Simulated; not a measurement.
LaSi3Ir:

```
Ir La Si
1.0
    -2.13900    2.13900    4.91500
     2.13900   -2.13900    4.91500
     2.13900    2.13900   -4.91500
Ir La Si
1 1 3
Direct
  0.65530 0.65530 0.00000
  0.00000 0.00000 0.00000
  0.41120 0.41120 0.00000
  0.26150 0.76150 0.50000
  0.76150 0.26150 0.50000
```

Base run:

```yaml
Program: an electronic-structure code
Functional: LDA
Potentials_or_basis: built-in PAW
Cutoff: 420 eV
Density_cutoff: 1680 eV
k_mesh: 9 × 9 × 9
Occupations: fermi-dirac, width 0.05 eV
Spin: no spin polarisation
```

Its results: band gap on the k mesh none (metal or under the smearing width); pressure -4.0 GPa; largest force 0.298 eV/Å.

After a change of settings the same cell gave: band gap on the k mesh none (metal or under the smearing width); pressure -1.6 GPa; largest force 0.309 eV/Å. Which change was it?
A. functional from LDA to BLYP
B. k mesh from 9 × 9 × 9 to 7 × 7 × 7; spin from no spin polarisation to spin-orbit coupling, no magnetisation; potential files from those of the base run to others of the same set
C. functional from LDA to PBEsol
D. functional from LDA to r2SCAN; cutoff from 420 eV to 500 eV; density cutoff from 1680 eV to 2000 eV

C.

PBEsol binds less tightly than LDA, so the same cell stands under more pressure.

Caveats: the PAW data sets come from PBE, with cores solved anew for the run's functional, which leaves a small shift of forces and pressure.

Not every run made on this cell is shown here.

Wall time of the runs with 5 atoms in the input: PBEsol band structure, 10 s; LDA band structure, 11 s; BLYP band structure, 11 s; r2SCAN band structure, 18 s; LDA band structure with spin-orbit coupling, 59 s. They ran on 2 threads of Intel Xeon 6975P-C (Granite Rapids). Each time covers all that its run computed. The hosts were shared, so the times are rough. The program was a development build.
